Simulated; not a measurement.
As on a Ti site in BaTiO3

Computed with a plane-wave PAW code (scalar-relativistic, PAW set soft_2): PBE, collinear spin, 420 eV cutoff, k-mesh 2×2×2 shifted by half a step.

The relaxed host crystal (Kohn–Sham gap 2.39 eV):

```yaml
crystal:
  lattice:
    - [3.97250, 0.00000, 0.00000]
    - [0.00000, 2.89044, 2.91539]
    - [0.00000, -2.89044, 2.91539]
  atoms:
    - { symbol: Ba, position: [0.00000, 0.00828, 0.00828] }
    - { symbol: Ti, position: [0.50000, 0.52446, 0.52446] }
    - { symbol: O, position: [0.50000, 0.97317, 0.48994] }
    - { symbol: O, position: [0.50000, 0.48994, 0.97317] }
    - { symbol: O, position: [0.00000, 0.48406, 0.48406] }
```

Supercell of 30 atoms, rows of the matrix [[1,-1,-1],[-1,-1,-1],[0,1,-2]] times the cell vectors; As on a Ti site at (0.500, 0.524, 0.524) in fractions of the cell above. Atoms are relaxed at the host's cell. The cell loses 1 of its 6 Ti, so this is a heavily doped crystal.

Distances from the As atom (Å), by shell of the perfect crystal:

```csv
shell,perfect crystal,"relaxed, charge 0"
2 O,1.85,1.79
2 O,2.00,2.00
2 O,2.27,2.45
```

```
charge  moment of the cell (μB)  moment on As (μB)  gap of the cell on the mesh (eV)                         carriers
     0                     0.00               0.00                              0.00  level in the gap, partly filled
```

On this mesh the host's own supercell has a gap of 2.59 eV.

At charge 0 a level in the gap is left partly filled; a distortion or another spin state could split it and lower the energy.

Formation energy of the neutral defect: 6.63 eV, taking atoms from and to the elements' standard states (no corrections for gases), so it belongs to those chemical potentials alone.

Caveats: bands were filled unevenly over the k points at some point of the run; a moment set at the start was lost; the odd electron ends without a moment, so a state with one unpaired electron may lie lower; semilocal functionals make gaps too small, which shifts levels too; small supercell, so energies and levels can be off by tenths of an eV; the atoms kept the symmetry of the start, so a distorted state could lie lower.

Time and hardware: 5 of the runs behind this took 5.8 s to 1.9 min of wall time each (median 20 s), on 8 threads of Arm Neoverse V1. For example: PBE single point (30 atoms), 9.7 s; PBE cell relaxation (5 atoms), 20 s; PBE phonon run, 32 s; PBE relaxation (30 atoms), 1.9 min. Launch command: `dft run input.yaml --threads 8 --pin off --max-ram 16384MiB --backend cpu --events-out ev --progress --plain --runs-dir out`. Each time covers all that its run computed. The machines were shared, so the times are rough. The program was a development build.
